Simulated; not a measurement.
MgTe:

```
Te Mg
1.0
     0.00000    2.97240    2.97240
     2.97240    0.00000    2.97240
     2.97240    2.97240    0.00000
Te Mg
1 1
Direct
  0.50000 0.50000 0.50000
  0.00000 0.00000 0.00000
```

The cell comes from a database or a generator and needn't be the stable form of this composition.

A run of the program on this cell left the log below. Logs are shortened: lines on timing, memory, paths and dates and some standing lists are left out, and cuts for length are marked.

```text
Warning: RAYON_NUM_THREADS=1 ignored (pool sized by the plan → 1); use --threads N
hamiltonian.pseudopotentials.datasets: crystal makes datasets for this crystal and solves the spheres of its atoms anew in each pass: cutoff 240.0 eV, the density's 960.0 eV; for an error of 0.50 meV an atom under PBE, 1.0 meV for the cell; an energy difference from a run of another recipe may be off by several times the error for the cell, under r2SCAN by more, where some 0.1 meV an atom stays at smaller errors; Mg in spheres of 1.376 Å, 10 of its electrons in bands; Te in spheres of 1.376 Å, 16 of its electrons in bands
Engine: dft, x86_64-unknown-linux-gnu
Pseudopotentials: kind: all_electron
Pseudopotential: Te, paw, valence charge 16, recommended cutoff 240 eV (normal), crystal/all_electron/pbe/scalar/gaussian/Te, Koelling and Harmon's equation, gaussian nucleus
Pseudopotential: Mg, paw, valence charge 10, recommended cutoff 240 eV (normal), crystal/all_electron/pbe/scalar/gaussian/Mg, Koelling and Harmon's equation, gaussian nucleus
Functional definition: PBE
  parameter kappa = 0.804
  parameter beta = 0.06672455060314922
  exchange = pbe_x(kappa = kappa, mu = beta*pi^2/3)
  correlation = pbe_c(beta = beta)
Crystal: 2 atoms, lattice volume = 52.523 Å³
Basis set: ecut = 240 eV, 459 PW (Γ), exchange–correlation on 48×48×48 points (8 copies of the dense FFT grid, shifted against one another)
Bands: 17, of which v1, the nominal top of the filled ones, is band 13 counted from 1 (12 counted from 0)
Symmetry: 48 space group operations
Space group: Fm-3m (ITA 225), of the structure as read, at distance tolerance 3.7e-5 Å
k-points: 8 of 64
Non-local potential: Te, projectors of the file, l = 0: 1, l = 1: 1, l = 2: 2
Non-local potential: Mg, projectors of the file, l = 0: 3, l = 1: 3
PAW form: soft (Blöchl's): semilocal exchange-correlation on the pseudo side does not see the compensation charge
PAW one-centre angular grid: Te, 590 points (default); XC on its mesh's 1857 points in the sphere
PAW one-centre angular grid: Mg, 110 points (default); XC on its mesh's 2015 points in the sphere
Initial density: superposition of atomic densities (neutral atoms: chi_scale 0, normalization atom)
Initial wavefunctions: pseudopotential atomic-orbital guess
Functional: x = pbe(κ = 0.804, μ = 0.2195149727645171), c = pbe(β = 0.06672455060314922)
iter 1 solved again at ethr=2.71e-3 eV; its pass at ethr=1.00e-1 eV (dr2=7.05e-1 eV) is discarded
SCF iter   1: F=—  HF=-190337.481765 eV  |F-HF|=—  |Δ(HF+E_count)|=         —  Δρ=2.61e-2  dr2=6.82e-1  ethr=2.71e-3  ⟨swp⟩=3.5  Hψ=762  notcnv=0
preconditioner: auto → none  [insulator: Δε(μ)=1.028 eV  Ē_g=9.744 eV  σ=0.050 eV  W_gap=1.00  n_scr=14 (ndim 8)  ℏωp=14.5 eV  f_vac=0.000  D(μ)=0.00/eV (n_scr^D=0)  ε∞_Penn≈3.2]
[... 11 lines left out ...]
SCF converged after 8 iterations
Free energy (F): -190337.287450 eV
Harris-Foulkes:  -190337.287450 eV  (|F-HF|=1.05e-9)
Internal energy: -190337.286694 eV  (E = F + TS)
E sigma→0 (E₀):  -190337.287072 eV
Entropy (-TS):   -0.000756 eV (-0.378 meV/atom)
Past the cutoff: the bands carry plane waves up to 1.75 times it, of which those up to 1.5 times it add -0.000170 eV an atom, each by itself; the spheres take 0.000354 eV an atom off the energy for waves past 1.75 times it
By the cutoff:   a pressure is off by up to 0.007 GPa (1.2 times the spheres' own share and the shells' term, over an atom's volume, and 0.004 GPa: a bound that held against runs at twice the plane waves)
Past the cutoffs: a stress includes 0.0010 GPa for waves and charges beyond them, in addition to the slope of what the spheres take
In the spheres:  the bands' charges fall short by 1.5e-6 e at most (sound up to 1e-3)
Fermi energy:    9.120589 eV
--- Per-component energies (eV) ---
  E_band       = -568.858471
  E_kinetic    = 129.984702
  E_local      = -1962.268815  (includes V_loc(G=0)·N_el)
  E_nonlocal   = -942.073873
  E_hartree    = 942.023393
  E_xc         = -92.468091
  E_vxc        = -118.380894  (∫ρ·V_xc dr)
  E_paw        = -193199.583496  (= ΣΔE_a)
  E_vpaw       = -6746.392049  (= ΣTr[D̂ρ^β])
  E_ewald      = -2399.127781
  E_smearing   = -0.000756  (= −TS)
  E_closure    = 7186.227266  (closes the sum)
  Σ components = -190337.287450   (vs F -190337.287450, Δ=0.00e0)
  The terms above E_closure are by the made datasets' own strengths, without shells solved beside the bands.
--- Forces (eV/Å), atoms counted from 1 ---
  atom   1  Te     0.00000000     0.00000000     0.00000000
  atom   2  Mg    -0.00000000     0.00000000    -0.00000000
  max |Σ_I F_I| component: 1.34e-29 eV/Å
--- Stress (GPa, compression-positive) ---
        1.185230      -0.000000      -0.000000
       -0.000000       1.185230       0.000000
        0.000000       0.000000       1.185230
  P = ⅓ Tr σ = 1.1852 GPa (11.852 kbar)
--- Band table (eV; the first three rows and the last of 8) ---
  k-point 0: bands = ["-67.2778", "-34.0313", "-34.0313", "-34.0313", "-26.7561", "-26.7561", "-26.7451", "-26.7451", "-26.7451", "-2.5093", "8.9119", "8.9119", "8.9119", "11.0934", "14.9211"]
  k-point 1: bands = ["-67.2778", "-34.0318", "-34.0315", "-34.0315", "-26.7559", "-26.7559", "-26.7447", "-26.7443", "-26.7443", "-2.0254", "5.9506", "8.6275", "8.6275", "12.3468", "14.2779"]
  k-point 2: bands = ["-67.2777", "-34.0323", "-34.0316", "-34.0316", "-26.7557", "-26.7557", "-26.7444", "-26.7435", "-26.7435", "-1.3651", "4.0519", "8.4001", "8.4001", "12.0872", "13.3450"]
  k-point 7: bands = ["-67.2777", "-34.0320", "-34.0320", "-34.0318", "-26.7565", "-26.7551", "-26.7441", "-26.7441", "-26.7422", "-0.9860", "5.6785", "5.6785", "6.1572", "12.1568", "14.1811"]
```

Task: Write the input and the command behind it.

Result: Single point with PBE, no spin polarisation. The files as run (others can give the same):

input.yaml
```yaml
crystal:
  lattice:
    - [0.0, 2.97239522, 2.97239522]
    - [2.97239522, 0.0, 2.97239522]
    - [2.97239522, 2.97239522, 0.0]
  atoms:
    - { symbol: Te, position: [0.5, 0.5, 0.5] }
    - { symbol: Mg, position: [0.0, 0.0, 0.0] }
kpoints:
  mp_grid: { grid: [4, 4, 4] }
scf:
  occupations: { method: fermi_dirac, width: 0.05 }
hamiltonian:
  xc: pbe
  pseudopotentials: { kind: all_electron, datasets: crystal }
output:
  forces: true
  stress: true
  eigenvalues: true
  elf: true
  volumetric_format: npy
```

Potentials or basis: all-electron PAW datasets made for the crystal.
The run is started by
```sh
$ dft run input.yaml --threads 1 --pin off --max-ram 3072MiB --backend cpu --events-out ev --progress --plain --runs-dir out
```

Caveat: the k mesh is coarse (spacing up to 0.46 Å⁻¹), so the values aren't converged; spin-orbit coupling is left out, which moves the levels of the heavy elements.

The PBE single point behind this (2 atoms in its input) took 2 s of wall time on one thread of Intel Xeon 6975P-C (Granite Rapids), with a peak memory of 0.43 GiB. The host was shared, and the program was a development build.
